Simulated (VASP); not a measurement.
# MgO2 (Pa-3) in VASP: further runs, part 2 of 3

VASP 6.6.1.

### 3 Relaxation of cell and atoms, optB86b-vdW

INCAR

```
SYSTEM = MgO2
PREC = Accurate
ENCUT = 600
EDIFF = 1E-6
ISMEAR = -1
SIGMA = 0.05
LREAL = .FALSE.
LASPH = .TRUE.
NELM = 100
ALGO = Normal
ISIF = 3
LWAVE = .FALSE.
LCHARG = .FALSE.
GGA = MK
LUSE_VDW = .TRUE.
AGGAC = 0.0
PARAM1 = 0.1234
PARAM2 = 1.0
IBRION = 2
NSW = 40
EDIFFG = -0.01
```

KPOINTS

```
Automatic mesh
0
G
  6 6 6
  0 0 0
```

POSCAR

```
MgO2
1.0
    4.8286124700      0.0000000000      0.0000000000
    0.0000000000      4.8286124700      0.0000000000
    0.0000000000      0.0000000000      4.8286124700
Mg O
4 8
Direct
    0.0000000000      0.0000000000      0.0000000000
    0.5000000000      0.0000000000      0.5000000000
    0.5000000000      0.5000000000      0.0000000000
    0.0000000000      0.5000000000      0.5000000000
    0.5894244400      0.9105755600      0.0894244400
    0.9105755600      0.0894244400      0.5894244400
    0.0894244400      0.5894244400      0.9105755600
    0.4105755600      0.4105755600      0.4105755600
    0.5894244400      0.5894244400      0.5894244400
    0.9105755600      0.4105755600      0.0894244400
    0.0894244400      0.9105755600      0.4105755600
    0.4105755600      0.0894244400      0.9105755600
```

Potentials or basis: VASP PAW PBE potentials, release 64 (Mg, O).

Command:

```
$ cat potpaw_PBE.64/Mg/POTCAR potpaw_PBE.64/O/POTCAR > POTCAR
$ mpirun -np 1 vasp_std > vasp.out
```

OUTCAR:

```text
SYSTEM = MgO2
   PREC = Accurate
   ENCUT = 600
   EDIFF = 1E-6
   ISMEAR = -1
   LREAL = .FALSE.
   LASPH = .TRUE.
   NELM = 100
   ISIF = 3
   GGA = MK
   IBRION = 2
   NSW = 40
   EDIFFG = -0.01

 ion  position               nearest neighbor table
   1  0.000  0.000  0.000-   5 2.07   6 2.07   7 2.07  10 2.07  11 2.07  12 2.07   2 3.41   3 3.41
                             4 3.41   2 3.41   4 3.41   3 3.41   4 3.41   4 3.41   2 3.41   3 3.41
   2  0.500  0.000  0.500-   5 2.07   6 2.07   8 2.07   9 2.07  11 2.07  12 2.07   1 3.41   3 3.41
                             4 3.41   1 3.41   3 3.41   3 3.41   4 3.41   3 3.41   1 3.41   4 3.41
   3  0.500  0.500  0.000-   5 2.07   7 2.07   8 2.07   9 2.07  10 2.07  12 2.07   1 3.41   2 3.41
                             4 3.41   2 3.41   4 3.41   1 3.41   2 3.41   2 3.41   1 3.41   4 3.41
   4  0.000  0.500  0.500-   6 2.07   7 2.07   8 2.07   9 2.07  10 2.07  11 2.07   1 3.41   2 3.41
                             3 3.41   1 3.41   3 3.41   1 3.41   2 3.41   1 3.41   2 3.41   3 3.41
   5  0.589  0.911  0.089-  12 1.50   2 2.07   3 2.07   1 2.07
   6  0.911  0.089  0.589-  11 1.50   2 2.07   4 2.07   1 2.07
   7  0.089  0.589  0.911-  10 1.50   3 2.07   4 2.07   1 2.07
   8  0.411  0.411  0.411-   9 1.50   3 2.07   4 2.07   2 2.07
   9  0.589  0.589  0.589-   8 1.50   3 2.07   4 2.07   2 2.07
  10  0.911  0.411  0.089-   7 1.50   3 2.07   4 2.07   1 2.07
  11  0.089  0.911  0.411-   6 1.50   2 2.07   4 2.07   1 2.07
  12  0.411  0.089  0.911-   5 1.50   2 2.07   3 2.07   1 2.07

  LATTYP: Found a simple cubic cell.
 ALAT       =     4.8286124700

  Lattice vectors:

 A1 = (   4.8286124700,   0.0000000000,   0.0000000000)
 A2 = (   0.0000000000,   4.8286124700,   0.0000000000)
 A3 = (   0.0000000000,   0.0000000000,   4.8286124700)

Analysis of symmetry for initial positions (statically):
=====================================================================
 Subroutine PRICEL returns:
 Original cell was already a primitive cell.

 Routine SETGRP: Setting up the symmetry group for a
 simple cubic supercell.

 Subroutine GETGRP returns: Found 24 space group operations
 (whereof  6 operations were pure point group operations)
 out of a pool of 48 trial point group operations.

The static configuration has the point symmetry S_6 .
 The point group associated with its full space group is T_h .

[... 146 lines left out ...]
   EFERMI =   0.00;   METHOD = LEGACY
   ISMEAR =    -1;   SIGMA  =   0.05  broadening in eV -4-tet -1-fermi 0-gaus
   EFERMI_NEDOS =   21; number of points for ismear=-14 and -15
   IALGO  =     38    algorithm
   IMIX   =      4    mixing-type and parameters
     AMIX     =   0.40;   BMIX     =  1.00
     AMIX_MAG =   1.60;   BMIX_MAG =  1.00
  volume/ion in A,a.u.               =       9.38        63.31
  Fermi-wavevector in a.u.,A,eV,Ry     =   1.297125  2.451211 22.892254  1.682533
  Thomas-Fermi vector in A             =   2.428537
   LORBIT       =      0    0 simple, 1 ext, 2 COOP (PROOUT), +10 PAW based schemes
   GGA     = MK    functional components
   LHFCALC =     F    Hartree Fock is set to
   AEXX    =    0.0000 exact exchange contribution
   IVDW_NL    =     1    kernel type
   BPARAM     = 6.3000
   IVDW    =     0    specifies the selected vdW correction
   LEPSILON=     F    determine dielectric tensor
   LRPA    =     F    only Hartree local field effects (RPA)
 conjugate gradient relaxation of ions
 non-spin polarized calculation
  energy-cutoff  :      600.00
  volume of cell :      112.58
 maximum number of plane-waves:      3840
 NGX is ok and might be reduce to    40
   NGX = 19   NGY = 19   NGZ = 19

--------------------------------------- Ionic step        1  -------------------------------------------

 number of electron      55.9999988 magnetization

 Free energy of the ion-electron system (eV)
  ---------------------------------------------------
  ext. energy  EPLUGINS =         0.00000000
  ---------------------------------------------------
  free energy    TOTEN  =       -49.17769737 eV

  energy without entropy =      -49.17769737  energy(sigma->0) =      -49.17769737

------------------------ aborting loop because EDIFF is reached ----------------------------------------

  FORCE on cell =-STRESS in cart. coord.  units (eV):
  Direction    XX          YY          ZZ          XY          YZ          ZX
  --------------------------------------------------------------------------------------
  -------------------------------------------------------------------------------------
  Total        1.7134821      1.7134821      1.7134821      0.0000000      0.0000000      0.0000000
  in kB       24.3850195     24.3850195     24.3850195      0.0000000      0.0000000      0.0000000
  external PRESSURE =      24.3850195 kB  Pullay stress =       0.0000000 kB
[... 131 lines left out ...]
--------------------------------------- Ionic step        4  -------------------------------------------

 number of electron      55.9999981 magnetization

 Free energy of the ion-electron system (eV)
  ---------------------------------------------------
  ext. energy  EPLUGINS =         0.00000000
  ---------------------------------------------------
  free energy    TOTEN  =       -49.19303599 eV

  energy without entropy =      -49.19303599  energy(sigma->0) =      -49.19303599

 E-fermi :   3.8045     XC(G=0): -10.8244

 val. band max:        2.6549235576   @ k =   0.0000   0.0000   0.0000
 cond. band min:       6.4973995381   @ k =   0.3333   0.1667   0.1667
 fundamental gap:      3.8424759805
 Fermi energy:         3.8045389472

 k-point     1 :       0.0000    0.0000    0.0000
  band No.  band energies     occupation
      1     -18.1741      2.00000
      2     -17.3708      2.00000
      3     -17.3708      2.00000
      4     -17.3708      2.00000
      5     -11.9850      2.00000
      6     -11.9850      2.00000
[... 944 lines left out ...]
  energy  without entropy=      -49.1930359935  energy(sigma->0) =      -49.19303599

Total vdW correction in eV:     13.1471144

 reached required accuracy - stopping structural energy minimisation
```

Wall time 4.2 min (1 thread of Intel Xeon 6975P-C (Granite Rapids), shared host); peak memory 0.63 GiB.

What came out:

| Item | Value |
| --- | --- |
| Free energy | -49.1930 eV |
| Relaxed volume | 9.53 Å³/atom |
| Relaxed cell | a = 4.854 Å, b = 4.854 Å, c = 4.854 Å, α = 90.00°, β = 90.00°, γ = 90.00° |
| Space group after relaxing (to 0.05 Å) | Pa-3 (No. 205) |
| Energy gained by relaxing | 1.3 meV/atom |
| Ionic steps | 4 |
| Pressure after relaxing | -0.1 GPa |
| Largest force after relaxing | 0.010 eV/Å |
| Band gap on the k mesh | 3.84 eV, indirect (least direct gap 3.96 eV) |

Forces on the atoms (eV/Å):
```
Mg   0.000  0.000  0.000
Mg   0.000  0.000  0.000
Mg   0.000  0.000  0.000
Mg   0.000  0.000  0.000
O    0.006 -0.006  0.006
O   -0.006  0.006  0.006
O    0.006  0.006 -0.006
O   -0.006 -0.006 -0.006
O    0.006  0.006  0.006
O   -0.006 -0.006  0.006
O    0.006 -0.006 -0.006
O   -0.006  0.006 -0.006
```

The path:
| step | energy change (eV) | largest force (eV/Å) | pressure (GPa) | volume (Å³) |
| --- | --- | --- | --- | --- |
| 1 | 0.0000 | 0.2377 | 2.44 | 112.58 |
| 2 | 0.0011 | 0.3916 | -1.41 | 114.92 |
| 3 | -0.0137 | 0.0849 | 0.56 | 113.71 |
| 4 | -0.0153 | 0.0097 | -0.13 | 114.36 |

Final structure:
```xyz
12
Lattice="4.8539 0.0000 0.0000 0.0000 4.8539 0.0000 0.0000 0.0000 4.8539" Properties=species:S:1:pos:R:3 pbc="T T T"
Mg    4.8539    0.0000    0.0000
Mg    2.4269    0.0000    2.4269
Mg    2.4269    2.4269    0.0000
Mg    4.8539    2.4269    2.4269
O     2.8626    4.4183    0.4356
O     4.4183    0.4356    2.8626
O     0.4356    2.8626    4.4183
O     1.9913    1.9913    1.9913
O     2.8626    2.8626    2.8626
O     4.4183    1.9913    0.4356
O     0.4356    4.4183    1.9913
O     1.9913    0.4356    4.4183
```

Caveat: the PAW data sets were made with another functional, which shifts forces and pressure a little. A k mesh can miss the band edges.

### 4 Relaxation of cell and atoms, BEEF-vdW

INCAR

```
SYSTEM = MgO2
  PREC = Accurate
  ENCUT = 600
  EDIFF = 1E-6
  ISMEAR = -1
  SIGMA = 0.05
  LREAL = .False.
  LASPH = .True.
  NELM = 60
  ALGO = Normal
  ISIF = 3
  LWAVE = .False.
  LCHARG = .False.
  GGA = BF
  LUSE_VDW = .True.
  ZAB_VDW = -1.8867
  IBRION = 2
  NSW = 40
  EDIFFG = -0.01
```

KPOINTS

```
regular mesh
0
Gamma
  6 6 6
  0 0 0
```

POSCAR is that of step 3.

Potentials or basis: VASP PAW PBE potentials, release 64 (Mg, O).

Command:

```
$ cat potpaw_PBE.64/Mg/POTCAR potpaw_PBE.64/O/POTCAR > POTCAR
$ mpirun -np 1 vasp_std > vasp.out
```

OUTCAR:

```text
SYSTEM = MgO2
   PREC = Accurate
   ENCUT = 600
   EDIFF = 1E-6
   ISMEAR = -1
   LREAL = .False.
   LASPH = .True.
   NELM = 60
   ISIF = 3
   GGA = BF
   IBRION = 2
   NSW = 40
   EDIFFG = -0.01

 ion  position               nearest neighbor table
   1  0.000  0.000  0.000-   5 2.07   6 2.07   7 2.07  10 2.07  11 2.07  12 2.07   2 3.41   3 3.41
                             4 3.41   2 3.41   4 3.41   3 3.41   4 3.41   4 3.41   2 3.41   3 3.41
   2  0.500  0.000  0.500-   5 2.07   6 2.07   8 2.07   9 2.07  11 2.07  12 2.07   1 3.41   3 3.41
                             4 3.41   1 3.41   3 3.41   3 3.41   4 3.41   3 3.41   1 3.41   4 3.41
   3  0.500  0.500  0.000-   5 2.07   7 2.07   8 2.07   9 2.07  10 2.07  12 2.07   1 3.41   2 3.41
                             4 3.41   2 3.41   4 3.41   1 3.41   2 3.41   2 3.41   1 3.41   4 3.41
   4  0.000  0.500  0.500-   6 2.07   7 2.07   8 2.07   9 2.07  10 2.07  11 2.07   1 3.41   2 3.41
                             3 3.41   1 3.41   3 3.41   1 3.41   2 3.41   1 3.41   2 3.41   3 3.41
   5  0.589  0.911  0.089-  12 1.50   2 2.07   3 2.07   1 2.07
   6  0.911  0.089  0.589-  11 1.50   2 2.07   4 2.07   1 2.07
   7  0.089  0.589  0.911-  10 1.50   3 2.07   4 2.07   1 2.07
   8  0.411  0.411  0.411-   9 1.50   3 2.07   4 2.07   2 2.07
   9  0.589  0.589  0.589-   8 1.50   3 2.07   4 2.07   2 2.07
  10  0.911  0.411  0.089-   7 1.50   3 2.07   4 2.07   1 2.07
  11  0.089  0.911  0.411-   6 1.50   2 2.07   4 2.07   1 2.07
  12  0.411  0.089  0.911-   5 1.50   2 2.07   3 2.07   1 2.07

  LATTYP: Found a simple cubic cell.
 ALAT       =     4.8286124700

  Lattice vectors:

 A1 = (   4.8286124700,   0.0000000000,   0.0000000000)
 A2 = (   0.0000000000,   4.8286124700,   0.0000000000)
 A3 = (   0.0000000000,   0.0000000000,   4.8286124700)

Analysis of symmetry for initial positions (statically):
=====================================================================
 Subroutine PRICEL returns:
 Original cell was already a primitive cell.

 Routine SETGRP: Setting up the symmetry group for a
 simple cubic supercell.

 Subroutine GETGRP returns: Found 24 space group operations
 (whereof  6 operations were pure point group operations)
 out of a pool of 48 trial point group operations.

The static configuration has the point symmetry S_6 .
 The point group associated with its full space group is T_h .

Analysis of symmetry for dynamics (positions and initial velocities):
=====================================================================
 Subroutine PRICEL returns:
 Original cell was already a primitive cell.

 Routine SETGRP: Setting up the symmetry group for a
 simple cubic supercell.

 Subroutine GETGRP returns: Found 24 space group operations
 (whereof  6 operations were pure point group operations)
 out of a pool of 48 trial point group operations.

The dynamic configuration has the point symmetry S_6 .
 The point group associated with its full space group is T_h .

 Subroutine INISYM returns: Found 24 space group operations
 (whereof  6 operations are pure point group operations),
 and found     1 'primitive' translations

----------------------------------------------------------------------------------------

                                     Primitive cell

  volume of cell :     112.5815

  direct lattice vectors                    reciprocal lattice vectors
     4.828612470  0.000000000  0.000000000     0.207098831  0.000000000  0.000000000
     0.000000000  4.828612470  0.000000000     0.000000000  0.207098831  0.000000000
     0.000000000  0.000000000  4.828612470     0.000000000  0.000000000  0.207098831

  length of vectors
     4.828612470  4.828612470  4.828612470     0.207098831  0.207098831  0.207098831
[... 49 lines left out ...]
     0.000000000  0.000000000  0.000000000

 Subroutine IBZKPT returns following result:
 ===========================================

 Found     24 irreducible k-points:

 Following reciprocal coordinates:
            Coordinates               Weight
  0.000000  0.000000  0.000000      1.000000
  0.166667  0.000000  0.000000      6.000000
  0.333333  0.000000  0.000000      6.000000
  0.500000  0.000000  0.000000      3.000000
  0.166667  0.166667  0.000000     12.000000
  0.333333  0.166667  0.000000     12.000000
[... 16 lines left out ...]
  0.500000  0.500000  0.333333      6.000000
  0.500000  0.500000  0.500000      1.000000
   k-points           NKPTS =     24   k-points in BZ     NKDIM =     24   number of bands    NBANDS=     35
   number of dos      NEDOS =    301   number of ions     NIONS =     12
   total plane-waves  NPLWV =  64000
   dimension x,y,z NGX =    40 NGY =   40 NGZ =   40
   dimension x,y,z NGXF=    80 NGYF=   80 NGZF=   80
   ions per type =               4   8
   NGX,Y,Z   is equivalent  to a cutoff of  13.77, 13.77, 13.77 a.u.
   NGXF,Y,Z  is equivalent  to a cutoff of  27.54, 27.54, 27.54 a.u.
 SYSTEM =  MgO2
   PREC   = accura    normal or accurate (medium, high low for compatibility)
   ISTART =      0    job   : 0-new  1-cont  2-samecut
   ICHARG =      2    charge: 1-file 2-atom 10-const
   ISPIN  =      1    spin polarized calculation?
   LNONCOLLINEAR =      F non collinear calculations
   LSORBIT =      F    spin-orbit coupling
   LASPH  =      T    aspherical Exc in radial PAW
   ENCUT  =  600.0 eV  44.10 Ry    6.64 a.u.   9.64  9.64  9.64*2*pi/ulx,y,z
   NELM   =     60;   NELMIN=  2; NELMDL= -5     # of ELM steps
   EDIFF  = 0.1E-05   stopping-criterion for ELM
   LREAL  =      F    real-space projection
   EDIFFG = -.1E-01   stopping-criterion for IOM
   NSW    =     40    number of steps for IOM
   IBRION =      2    ionic relax: 0-MD 1-quasi-New 2-CG
   NFREE  =      1    steps in history (QN), initial steepest desc. (CG)
   ISIF   =      3    stress and relaxation
   ISYM   =      2    0-nonsym 1-usesym 2-fastsym
   POTIM  = 0.5000    time-step for ionic-motion
   TEBEG  =    0.0;   TEEND  =   0.0 temperature during run
   PSTRESS=    0.0 pullay stress
   NELECT =      56.0000    total number of electrons
   NUPDOWN=      -1.0000    fix difference up-down
   EMIN   =  10.00;   EMAX   =-10.00  energy-range for DOS
   EFERMI =   0.00;   METHOD = LEGACY
   ISMEAR =    -1;   SIGMA  =   0.05  broadening in eV -4-tet -1-fermi 0-gaus
   EFERMI_NEDOS =   21; number of points for ismear=-14 and -15
   IALGO  =     38    algorithm
   IMIX   =      4    mixing-type and parameters
     AMIX     =   0.40;   BMIX     =  1.00
     AMIX_MAG =   1.60;   BMIX_MAG =  1.00
  volume/ion in A,a.u.               =       9.38        63.31
  Fermi-wavevector in a.u.,A,eV,Ry     =   1.297125  2.451211 22.892254  1.682533
  Thomas-Fermi vector in A             =   2.428537
   LORBIT       =      0    0 simple, 1 ext, 2 COOP (PROOUT), +10 PAW based schemes
   GGA     = BF    functional components
   LHFCALC =     F    Hartree Fock is set to
   AEXX    =    0.0000 exact exchange contribution
   IVDW_NL    =     1    kernel type
   BPARAM     = 6.3000
   IVDW    =     0    specifies the selected vdW correction
   LEPSILON=     F    determine dielectric tensor
   LRPA    =     F    only Hartree local field effects (RPA)
 conjugate gradient relaxation of ions
 non-spin polarized calculation
  energy-cutoff  :      600.00
  volume of cell :      112.58
 maximum number of plane-waves:      3840
 NGX is ok and might be reduce to    40
   NGX = 19   NGY = 19   NGZ = 19

--------------------------------------- Ionic step        1  -------------------------------------------

 number of electron      55.9999988 magnetization

 Free energy of the ion-electron system (eV)
  ---------------------------------------------------
  ext. energy  EPLUGINS =         0.00000000
  ---------------------------------------------------
  free energy    TOTEN  =       -48.83730862 eV

  energy without entropy =      -48.83730862  energy(sigma->0) =      -48.83730862

------------------------ aborting loop because EDIFF is reached ----------------------------------------

  FORCE on cell =-STRESS in cart. coord.  units (eV):
  Direction    XX          YY          ZZ          XY          YZ          ZX
  --------------------------------------------------------------------------------------
  -------------------------------------------------------------------------------------
  Total        4.7277141      4.7277141      4.7277141     -0.0000000     -0.0000000     -0.0000000
  in kB       67.2813563     67.2813563     67.2813563     -0.0000000     -0.0000000     -0.0000000
  external PRESSURE =      67.2813563 kB  Pullay stress =       0.0000000 kB
[... 179 lines left out ...]
--------------------------------------- Ionic step        5  -------------------------------------------

 number of electron      55.9999959 magnetization

 Free energy of the ion-electron system (eV)
  ---------------------------------------------------
  ext. energy  EPLUGINS =         0.00000000
  ---------------------------------------------------
  free energy    TOTEN  =       -48.94401974 eV

  energy without entropy =      -48.94401974  energy(sigma->0) =      -48.94401974

 E-fermi :   3.3814     XC(G=0): -10.5272

 val. band max:        2.3015507034   @ k =   0.0000   0.0000   0.0000
 cond. band min:       6.1938520692   @ k =   0.3333   0.1667   0.1667
 fundamental gap:      3.8923013658
 Fermi energy:         3.3814021723

 k-point     1 :       0.0000    0.0000    0.0000
  band No.  band energies     occupation
      1     -18.4469      2.00000
      2     -17.7212      2.00000
      3     -17.7212      2.00000
      4     -17.7212      2.00000
      5     -12.5027      2.00000
      6     -12.5027      2.00000
[... 944 lines left out ...]
  energy  without entropy=      -48.9440197360  energy(sigma->0) =      -48.94401974

Total vdW correction in eV:     12.3618932

 reached required accuracy - stopping structural energy minimisation
```

It took 5.4 min on 1 thread of Intel Xeon 6975P-C (Granite Rapids), shared host; peak memory 0.63 GiB.

Results:

```
Free energy                            : -48.9440 eV
Relaxed volume                         : 9.83 Å³/atom
Relaxed cell                           : a = 4.904 Å, b = 4.904 Å, c = 4.904 Å, α = 90.00°, β = 90.00°, γ = 90.00°
Space group after relaxing (to 0.05 Å) : Pa-3 (No. 205)
Energy gained by relaxing              : 8.9 meV/atom
Ionic steps                            : 5
Pressure after relaxing                : 0.0 GPa
Band gap on the k mesh                 : 3.89 eV, indirect (least direct gap 4.00 eV)
```

The path:
```tsv
step	energy change (eV)	largest force (eV/Å)	pressure (GPa)	volume (Å³)
1	0.0000	0.2233	6.73	112.58
2	-0.0719	0.5315	-2.02	119.12
3	-0.0938	0.3075	0.67	116.91
4	-0.1043	0.1375	-0.24	118.38
5	-0.1067	0.0009	0.01	117.93
```

Final structure:
```xyz
12
Lattice="4.9039 0.0000 0.0000 0.0000 4.9039 0.0000 0.0000 0.0000 4.9039" Properties=species:S:1:pos:R:3 pbc="T T T"
Mg    0.0000    0.0000    0.0000
Mg    2.4520    0.0000    2.4520
Mg    2.4520    2.4520    0.0000
Mg    0.0000    2.4520    2.4520
O     2.8897    4.4662    0.4377
O     4.4662    0.4377    2.8897
O     0.4377    2.8897    4.4662
O     2.0143    2.0143    2.0143
O     2.8897    2.8897    2.8897
O     4.4662    2.0143    0.4377
O     0.4377    4.4662    2.0143
O     2.0143    0.4377    4.4662
```

Caveat: the PAW data sets were made with another functional, which shifts forces and pressure a little. A k mesh can miss the band edges.

(Part 2 of 3 ends here.)
